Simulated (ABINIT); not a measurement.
Crystal: TlCl.

```
Tl Cl
1.0
     3.83400    0.00000    0.00000
     0.00000    3.83400    0.00000
     0.00000    0.00000    3.83400
Tl Cl
1 1
Direct
  0.00000 0.00000 0.00000
  0.50000 0.50000 0.50000
```

Base run:

| Quantity | Value |
| --- | --- |
| Program | ABINIT 10.8.3 (patched build) |
| Functional | PBEsol |
| Potentials or basis | SPMS NC PBE v1.0 |
| Cutoff | 490 eV |
| k mesh | 6 × 6 × 6 |
| Occupations | fixed |
| Spin | no spin polarisation |

Its results: band gap on the k mesh 1.92 eV, direct; pressure -1.5 GPa.

Q: The run is repeated on the same cell with these changes: functional from PBEsol to HSE06. What comes out?

A: Band gap on the k mesh 2.71 eV, direct; pressure -0.2 GPa.

HSE06 gives the wider gap, since exact exchange removes part of the self-interaction.

Caveats: the potentials were made for another functional, which shifts forces and pressure; spin-orbit coupling is left out, which as a rule narrows the gap of such compounds by several tenths of an eV; Libxc's HSE differs a little from that of other programs (some runs).

A k mesh can miss the band edges.

Wall-clock times with 2 atoms in the input: PBEsol single point, 2.5 s; HSE06 single point, 17 min. They ran on 8 MPI ranks of Arm Neoverse V1. Launch command: `mpirun --bind-to none -np 8 abinit run.abi > log 2>&1`. The times give a sense of scale, and aren't a controlled comparison. The hosts were shared with other jobs.
